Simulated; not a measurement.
**LuAl2Ge2: how the settings move a single-point run**

Aim: see which settings change the result for LuAl2Ge2, by how much, and at what cost.

Program: an electronic-structure code. Level of theory: reference: DFT, PBE, all-electron LAPW, scalar-relativistic. These are calculated values, not measurements.

**1. Starting point**

It takes space group P-3m1 (No. 164, trigonal). Conventional cell: a = 4.160 Å, b = 4.160 Å, c = 6.615 Å, α = 90.00°, β = 90.00°, γ = 120.00°. Lu (site symmetry -3m) is surrounded by 6 Ge at 2.92 Å. Al (site symmetry 3m) has 4 Ge at 2.50 to 2.58 Å as nearest neighbours. Ge (site symmetry 3m) has 4 Al at 2.50 to 2.58 Å as nearest neighbours.

As a file:

```xyz
5
Lattice="4.1600 0.0000 0.0000 -2.0800 3.6027 0.0000 0.0000 0.0000 6.6150" Properties=species:S:1:pos:R:3 pbc="T T T"
Lu    0.0000    0.0000    0.0000
Al    0.0000    2.4018    4.2435
Al    2.0800    1.2009    2.3715
Ge    0.0000    2.4018    1.6628
Ge    2.0800    1.2009    4.9522
```

**2. Reference**

Input file input.yaml:

```yaml
crystal:
  lattice:
    - [4.1600018707, 0.0, 0.0]
    - [-2.0800009354, 3.6026672998, 0.0]
    - [0.0, 0.0, 6.615]
  atoms:
    - { symbol: Lu, position: [0.0, 0.0, 0.0] }
    - { symbol: Al, position: [0.3333333333, 0.6666666667, 0.6415] }
    - { symbol: Al, position: [0.6666666667, 0.3333333333, 0.3585] }
    - { symbol: Ge, position: [0.3333333333, 0.6666666667, 0.25137] }
    - { symbol: Ge, position: [0.6666666667, 0.3333333333, 0.74863] }
kpoints:
  mp_grid: { grid: [8, 8, 4] }
scf:
  occupations: { method: fermi_dirac, width: 0.01 }
hamiltonian:
  xc: pbe
  pseudopotentials: { kind: all_electron, lapw: { basis_error: 0.0005 } }
output:
  forces: true
  stress: true
  eigenvalues: true
```

Command:

```console
$ dft run input.yaml --threads 2 --pin off --max-ram 5120MiB --backend cpu --events-out ev --progress --plain --runs-dir out
```

**3. Changing settings: lower_state_search standard**

input.yaml: that of step 2 with these lines changed.

```diff
@@ -15,2 +15,3 @@
   occupations: { method: fermi_dirac, width: 0.01 }
+  lower_state_search: standard
 hamiltonian:
```

What does the calculation give? Wanted: for each run, ending; energy change; pressure; gap; force.

**Answer**, as computed:

```csv
run,ending,energy change,pressure (GPa),gap (eV),force (eV/Å),cycles,time
reference,converged,0,2.3,0.00,0.07,9,39 s
1: lower_state_search standard,converged,0.0 meV/atom,2.3,0.00,0.07,9,37 s
```

Residual by cycle in the longest SCF loop of each run; runs are numbered as in the table. The quantity is the density residual dr2, in eV.

```csv
cycle,reference,run 1
1,1.57,1.57
2,0.0704,0.0704
3,0.0383,0.0383
4,0.00664,0.00664
5,0.00168,0.00168
6,1.6e-4,1.6e-4
7,1.3e-5,1.3e-5
8,1.2e-6,1.2e-6
9,9.1e-8,9.1e-8
```

**Reading.** The changed input (search for lower states) leaves the energy the same to the digits printed.

Of two timed runs behind this (inputs of 5 atoms), the shorter took 37 s of wall time and the longer 39 s, on 2 threads of Intel Xeon at 2.7 GHz. The hosts were shared, so the times are rough. The program was a development build.
